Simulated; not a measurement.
## AlP: from supercell energies to defect levels (Fe on the Al site)

All numbers below come from DFT PBE, scalar-relativistic, plane waves, PAW. Settings: 420 eV cutoff, 2×2×2 k-mesh, Gaussian smearing of 0.01 eV, collinear spin.

Host crystal, relaxed:

```
Al P
1.0
     3.88768    0.00000    0.00000
    -1.94384    3.36683    0.00000
     0.00000    0.00000    6.38072
Al P
2 2
Direct
  0.33333 0.66667 0.00004
  0.66667 0.33333 0.50004
  0.33333 0.66667 0.37496
  0.66667 0.33333 0.87496
```

The Fe on the Al site was set at (0.333, 0.667, 0.000) of the host cell, in a supercell of 48 sites (1002 Å³), relaxed at fixed cell in each charge q. The host's Kohn–Sham gap is 1.96 eV and its static dielectric constant 10.5 (mean). For each charge: the supercell's free energy over the neutral one with q electrons exchanged at the valence band top, F(q) − F(0) + qE_v; the image-charge term; and the term that aligns the potential far from the defect with the host's.

```
 q F(q) − F(0) + qE_v (eV) image charge (eV) alignment (eV)
+1                   -0.174              0.195           0.002
 0                    0.000              0.000           0.000
-1                    0.857              0.195          -0.085
```

**Question.** Add the terms and find the levels between neighbouring charges, ε(q/q′) = [A(q′) − A(q)]/(q − q′), with and without the two corrections.

**Answer.** A(q): 0.023 eV for +1, 0.000 eV for 0, 0.967 eV for -1.
```json
{"level": "(+1/0)", "corrected (eV over E_v)": "-0.02", "uncorrected (eV)": "0.17"}
{"level": "(0/-1)", "corrected (eV over E_v)": "0.97", "uncorrected (eV)": "0.86"}
```

As a check, a point charge in a simple cubic cell of this volume has q²αe²/(2εL) = 0.195 q² eV (e² = 14.40 eV Å, α = 2.837, L = 10.01 Å); the shape of the real cell and the anisotropy of ε can change it somewhat. The term grows as q², so it pushes donor levels down and acceptor levels up.

**Question.** Which of these charges is lowest with the Fermi level at the valence band top, at mid-gap and at the conduction band bottom?

**Answer.** The line A(q) + qE_F that lies lowest gives the charge: 0 at E_F = 0.00 eV, -1 at E_F = 0.98 eV, -1 at E_F = 1.96 eV. (+1/0) falls outside this Kohn–Sham gap, so the change of charge isn't reached within it; the real gap is usually wider and may hold a localised level, while a level that comes from a carrier in the host's bands only marks the band edge and moves with it. In charge +1, -1 the cell has partly filled levels, from a carrier spread over the host's bands, a defect level that the small cell broadens into a band, or a degenerate defect level that the symmetric start can't split, so the levels beside it are doubtful. In charge +1 the extra carrier may sit in the host's bands, sampled away from their edge; a term of -0.02 eV would put the level beside it at that edge (it also undoes corrections that don't apply to a spread carrier) and isn't included above. Charges beyond those computed could lie lower near the band edges.

**Question.** The neutral defect forms at 2.28 eV with atoms taken from and returned to the elements. What are the formation energies at those three Fermi levels, and what share of sites would hold the defect at 1200 K with E_F at mid-gap, if the host still stood at that temperature?

**Answer.** E_f = E_f(0) + A(q) + qE_F = 2.28, 2.26, 1.28 eV. In the dilute limit the share is exp(−E_f/k_BT) = exp(−2.261/0.1034) = 3.2×10⁻¹⁰, leaving out degeneracy and vibrational entropy. Both elements stand at their elemental potentials, a limit that the host or competing compounds often put out of reach. The small cell and the narrow Kohn–Sham gap leave errors of tenths of an eV or more, which change the share by orders of magnitude.

Cost: 4 runs of about 13 core-minutes in all, on Intel Xeon Platinum 8559C (Emerald Rapids) (shared hosts).